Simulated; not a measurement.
# ThSb: energy and pressure over a range of volumes

One table from this session's results is given with a row withheld; the runs are named, their logs left out.

Computed with an electronic-structure code (DFT PBE, scalar-relativistic, unless a step's input says otherwise).

## The starting structure

The structure is cubic, space group Fm-3m (No. 225). Conventional cell: a = 6.318 Å, b = 6.318 Å, c = 6.318 Å, α = 90.00°, β = 90.00°, γ = 90.00°. Th (site symmetry m-3m) is surrounded by 6 Sb at 3.16 Å. Around Sb (site symmetry m-3m) lie 6 Th at 3.16 Å.

Structure file:

```cif
data_structure
_symmetry_space_group_name_H-M 'P 1'
_symmetry_Int_Tables_number 1
_cell_length_a 4.4675
_cell_length_b 4.4675
_cell_length_c 4.4675
_cell_angle_alpha 60.000
_cell_angle_beta 60.000
_cell_angle_gamma 60.000
_cell_volume 63.05
loop_
_atom_site_label
_atom_site_type_symbol
_atom_site_fract_x
_atom_site_fract_y
_atom_site_fract_z
_atom_site_occupancy
Th1 Th 0.00000 0.00000 0.00000 1
Sb1 Sb 0.50000 0.50000 0.50000 1
```

Structure: COD 9008745, as refined from experiment and not relaxed.

Atoms are numbered in the order of the input: Th1, Sb2.

Set-up of the first run:

input.yaml

```yaml
crystal:
  lattice:
    - [0.0, 3.1163055771, 3.1163055771]
    - [3.1163055771, 0.0, 3.1163055771]
    - [3.1163055771, 3.1163055771, 0.0]
  atoms:
    - { symbol: Th, position: [0.0, 0.0, 0.0] }
    - { symbol: Sb, position: [0.5, 0.5, 0.5] }
kpoints:
  mp_grid: { grid: [10, 10, 10] }
scf:
  occupations: { method: fermi_dirac, width: 0.03 }
hamiltonian:
  xc: pbe
  pseudopotentials: { kind: all_electron, lapw: { basis_error: 0.001 } }
output:
  forces: true
  stress: true
  eigenvalues: true
```

Steps of the session up to this table: Volume × 0.96, LAPW; Volume × 0.96, PAW; Volume × 0.96, crystal datasets; Volume × 0.98, LAPW; Volume × 0.98, PAW; Volume × 1.02, LAPW; Volume × 1.02, PAW; Volume × 1.04, LAPW; Volume × 1.04, PAW; Volume × 1.04, crystal datasets.

One table of the session follows, with a row left open; its other results are not shown here.

It belongs to the step «Fits». 

| method | volume (Å³/atom) | pressure (GPa) |
| --- | --- | --- |
| LAPW | 30.264 | 6.04 |
| LAPW | 30.894 | 3.96 |
| LAPW | 31.525 | 2.10 |
| LAPW | 32.155 | 0.42 |
| LAPW | 32.786 | -1.09 |
| PAW | 30.264 | ? |
| PAW | 30.894 | 3.92 |
| PAW | 31.525 | 2.06 |
| PAW | 32.155 | 0.38 |
| PAW | 32.786 | -1.13 |
| crystal datasets | 30.264 | 6.03 |
| crystal datasets | 31.525 | 2.09 |
| crystal datasets | 32.786 | -1.09 |

Estimate the missing values for PAW, 30.264.

**Answer.** pressure (GPa): 5.99. In the column «pressure (GPa)» it lies between LAPW, 30.894 (3.96) and crystal datasets, 30.264 (6.03).

To keep in mind: Warnings in the runs' records: gradients without spin orbit, crystal datasets made.

Run times: 13 timed runs behind this (inputs of 2 atoms) took 8.4 to 41 s of wall time each (median 13 s), on one thread (processor not recorded). The program was a development build.
